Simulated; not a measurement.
Levels of a SnPt3(1 0 0) slab: a plane-wave DFT calculation with the program.

Miller indices refer to the conventional cell of Pm-3m (No. 221), a = 4.061 Å, b = 4.061 Å, c = 4.061 Å, α = 90.00°, β = 90.00°, γ = 90.00°.

The slab has 6 planes, was cut to end in SnPt at the top (+c) and Pt at the bottom, and its atoms stand where a relaxation without spin-orbit coupling left them. Listed are levels within 1.2 eV of the Fermi level, the 22 nearest at most. Weights are Löwdin projections on the datasets' atomic orbitals, as shares of the full norm: they are low for levels that spill into the vacuum or into shells that a dataset lacks. Two planes next to each face count as outer, 4 of 6 in all, so a level spread evenly over the slab has a weight near 0.67.

```xyz
12
Lattice="4.0606 0.0000 0.0000 0.0000 4.0606 0.0000 0.0000 0.0000 25.1515" Properties=species:S:1:pos:R:3 pbc="T T T"
Pt    0.0000    2.0303    7.6002
Pt    2.0303    0.0000    7.6002
Sn    0.0000    0.0000    9.4548
Pt    2.0303    2.0303    9.5622
Pt    0.0000    2.0303   11.5378
Pt    2.0303    0.0000   11.5378
Sn    0.0000    0.0000   13.5522
Pt    2.0303    2.0303   13.5785
Pt    0.0000    2.0303   15.5927
Pt    2.0303    0.0000   15.5927
Sn    0.0000    0.0000   17.7781
Pt    2.0303    2.0303   17.5217
```

Level of theory: DFT PBE, scalar-relativistic, plane waves, PAW.

Cutoff 420 eV; k points 9×9×1 on the computed 12-atom cell (Γ-centred); Gaussian smearing, width 0.10 eV; no spin polarisation. The cell repeats along c with a dipole correction in the vacuum.

Command
```bash
dft run input.yaml --threads 4 --pin off --max-ram 10240MiB --backend cpu --events-out ev --progress --plain --runs-dir out
```

92 s on 4 threads of Intel(R) Xeon(R) Platinum 8488C (Sapphire Rapids), on a shared host, peak memory 2.4 GiB

Levels at X (0.500, 0.000), in eV from the Fermi level, with weights (averaged over levels within 1.5 meV, which needn't be degenerate by symmetry):
```
 level  outer two planes of both faces
-1.168                            0.40
-1.149                            0.38
-0.848                            0.77
-0.685                            0.53
-0.241                            0.48
 0.058                            0.50
 0.690                            0.80
 0.930                            0.46
```

Levels at Γ (0.000, 0.000), in eV from the Fermi level, with weights (averaged over levels within 1.5 meV, which needn't be degenerate by symmetry):
```csv
level,levels within 1.5 meV,outer two planes of both faces
-1.157,1,0.53
-1.136,1,0.05
-1.030,1,0.67
-1.006,2,0.67
-0.999,1,0.13
-0.714,1,0.51
-0.435,1,0.63
-0.349,2,0.50
-0.212,1,0.75
0.159,1,0.00
0.204,2,0.61
0.212,1,0.00
0.452,1,0.72
0.782,1,1.00
```

Levels at M (0.500, 0.500), in eV from the Fermi level, with weights (averaged over levels within 1.5 meV, which needn't be degenerate by symmetry):
```csv
level,levels within 1.5 meV,outer two planes of both faces
-1.046,1,1.00
-0.839,1,0.90
-0.632,1,0.99
-0.534,1,0.42
-0.192,2,0.59
-0.113,1,0.68
0.254,1,0.30
0.447,2,0.41
0.883,2,0.28
```

Bands cross the Fermi level. With 6 planes the outer ones are most of the slab, so weights don't single out surface states. The work function of the top face is 4.51 eV. Spin-orbit coupling is left out, which matters for the bands of heavy elements.
